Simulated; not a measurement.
A plane-wave DFT run (scalar-relativistic PAW potentials unless the input names others): input and command.

```yaml
crystal:
  lattice:
    - [2.9798213667, -3.4869469935, 0.0]
    - [2.9798213667, 3.4869469935, 0.0]
    - [0.0, 0.0, 7.1151848415]
  atoms:
    - { symbol: K, position: [0.0, 0.0, 0.5] }
    - { symbol: K, position: [0.0, 0.0, 0.0] }
    - { symbol: H, position: [0.4418015261, 0.5581984739, 0.25] }
    - { symbol: H, position: [0.5581984739, 0.4418015261, 0.75] }
    - { symbol: C, position: [0.6018234392, 0.3981765608, 0.25] }
    - { symbol: C, position: [0.3981765608, 0.6018234392, 0.75] }
    - { symbol: O, position: [0.4953525722, 0.1260319868, 0.25] }
    - { symbol: O, position: [0.1260319868, 0.4953525722, 0.75] }
    - { symbol: O, position: [0.5046474278, 0.8739680132, 0.75] }
    - { symbol: O, position: [0.8739680132, 0.5046474278, 0.25] }
basis:
  ecutwfc: 420
kpoints:
  mp_grid: { grid: [6, 6, 4] }
hamiltonian:
  xc: pbe
scf:
  occupations: { method: gaussian, width: 0.02 }
  max_iter: 80
output:
  forces: true
  eigenvalues: true
  stress: true
total_charge: -4
```

```bash
dft run input.yaml --threads 1 --pin off --max-ram 2560MiB --backend cpu --events-out ev --progress --plain --runs-dir out
```

Abridged log:
```
Pseudopotentials: kind: paw
Pseudopotential: K, paw, valence charge 9, recommended cutoff 420 eV (normal)
Pseudopotential: H, paw, valence charge 1, recommended cutoff 420 eV (normal)
Pseudopotential: C, paw, valence charge 4, recommended cutoff 420 eV (normal)
Pseudopotential: O, paw, valence charge 6, recommended cutoff 420 eV (normal)
Functional definition: PBE
Crystal: 10 atoms, lattice volume = 147.860 Å³
Basis set: ecut = 420 eV, 2869 PW (Γ), exchange–correlation on 64×64×96 points (8 copies of the dense FFT grid, shifted against one another)
Bands: 38, of which v1, the nominal top of the filled ones, is band 28 counted from 1 (27 counted from 0)
Symmetry: 8 space group operations
Space group: Cmcm (ITA 63), of the structure as read, at distance tolerance 5.3e-5 Å
k-points: 39 of 144
Initial density: superposition of atomic densities (neutral atoms scaled as one to the charged cell's electrons: chi_scale 0, normalization atom), corrected by the library's trained network
Initial wavefunctions: pseudopotential atomic-orbital guess
Functional: x = pbe(κ = 0.804, μ = 0.21951497), c = pbe(β = 0.06672455)
SCF iter   1: F=—  HF=-5868.047214 eV  |F-HF|=—  |Δ(HF+E_count)|=         —  Δρ=1.67e-1  dr2=4.66e1  ethr=1.77e-3  ⟨swp⟩=8.7  Hψ=7675  notcnv=0  defer=6
SCF iter   2: F=—  HF=-5863.167281 eV  |F-HF|=—  |Δ(HF+E_count)|=    4.88e0  Δρ=1.65e-1  dr2=3.11e1  ethr=1.77e-3  ⟨swp⟩=4.7  Hψ=4984  notcnv=0  defer=137
SCF iter   3: F=—  HF=-5854.823101 eV  |F-HF|=—  |Δ(HF+E_count)|=    8.34e0  Δρ=1.42e-2  dr2=3.66e-1  ethr=1.77e-3  ⟨swp⟩=3.9  Hψ=4109  notcnv=0  defer=127
SCF iter   4: F=—  HF=-5854.812171 eV  |F-HF|=—  |Δ(HF+E_count)|=   1.09e-2  Δρ=4.96e-3  dr2=4.68e-2  ethr=6.54e-4  ⟨swp⟩=3.0  Hψ=2910  notcnv=0  defer=132
SCF iter   5: F=—  HF=-5854.810898 eV  |F-HF|=—  |Δ(HF+E_count)|=   1.27e-3  Δρ=1.62e-3  dr2=3.04e-3  ethr=8.36e-5  ⟨swp⟩=3.0  Hψ=2577  notcnv=0  defer=93
automatic band count: iteration 5 solves 37 bands in place of 38: the levels show a gap, and the empty bands left out lie too high to hold charge; the band table lists the bands solved (type scf.n_extra_bands for more)
SCF iter   6: F=—  HF=-5854.811390 eV  |F-HF|=—  |Δ(HF+E_count)|=   4.92e-4  Δρ=4.77e-4  dr2=3.87e-4  ethr=5.42e-6  ⟨swp⟩=2.0  Hψ=2622  notcnv=0  defer=93
SCF iter   7: F=—  HF=-5854.811470 eV  |F-HF|=—  |Δ(HF+E_count)|=   8.06e-5  Δρ=9.24e-5  dr2=1.84e-5  ethr=6.90e-7  ⟨swp⟩=2.0  Hψ=1984  notcnv=0  defer=93
SCF iter   8: F=—  HF=-5854.811362 eV  |F-HF|=—  |Δ(HF+E_count)|=   1.09e-4  Δρ=2.93e-5  dr2=1.15e-6  ethr=3.29e-8  ⟨swp⟩=2.2  Hψ=2342  notcnv=0  defer=93
SCF iter   9: F=—  HF=-5854.811363 eV  |F-HF|=—  |Δ(HF+E_count)|=   8.20e-7  Δρ=9.79e-6  dr2=1.34e-7  ethr=1.79e-10  ⟨swp⟩=12.9  Hψ=7987  notcnv=0
SCF iter  10: F=-5854.811363 eV  HF=-5854.811363 eV  |F-HF|=2.25e-9  |Δ(HF+E_count)|=   3.87e-8  Δρ=2.80e-6  dr2=8.93e-9  ethr=1.79e-10  ⟨swp⟩=4.7  Hψ=4653  notcnv=0
SCF 1 converged in 10 iterations: F = -5854.811363 eV  dr2 = 8.93e-9
SCF converged after 10 iterations
Free energy (F): -5854.811363 eV
Harris-Foulkes:  -5854.811363 eV  (|F-HF|=2.25e-9)
Internal energy: -5854.810827 eV  (E = F + TS)
E sigma→0 (E₀):  -5854.811095 eV
Entropy (-TS):   -0.000536 eV (-0.054 meV/atom)
Fermi energy:    7.244742 eV
--- Forces (eV/Å), atoms counted from 1 ---
  atom   1  K      0.00000000     0.00000000     0.00000000
  atom   2  K      0.00000000     0.00000000     0.00000000
  atom   3  H      0.00000000    -0.53461685     0.00000000
  atom   4  H      0.00000000     0.53461685     0.00000000
  atom   5  C      0.00000000     6.53151673     0.00000000
  atom   6  C      0.00000000    -6.53151673     0.00000000
  atom   7  O     -4.06116720    -3.07258620     0.00000000
  atom   8  O     -4.06116720     3.07258620     0.00000000
  atom   9  O      4.06116720     3.07258620     0.00000000
  atom  10  O      4.06116720    -3.07258620     0.00000000
--- Stress (GPa, compression-positive) ---
        5.568564       0.000000       0.000000
        0.000000      -6.335483       0.000000
        0.000000       0.000000      -3.633332
  P = ⅓ Tr σ = -1.4668 GPa (-14.668 kbar)
```

Q: Find the fault.

A: The fault is a net charge on a solid that should be neutral, 4 electrons a cell too many, offset by a uniform background, so that energy and pressure hang on that convention (total_charge: not typed → -4, the first being the value of the sound run). Setting it back cures it. The run converged all the same, with a total energy on another zero, pressure -1.47 GPa (with the neutralising background of the charged cell), largest force 6.532 eV/Å, no gap on the mesh, so convergence alone doesn't show that an input is right. A reference run on usual settings, whose relaxation ended at this geometry, converged, and the end of its own relaxation has pressure 0.02 GPa, largest force 0.005 eV/Å, gap on the mesh 4.40 eV.

Time: 17 s on 1 thread of Arm Neoverse V1 (shared host), peak memory 0.45 GiB.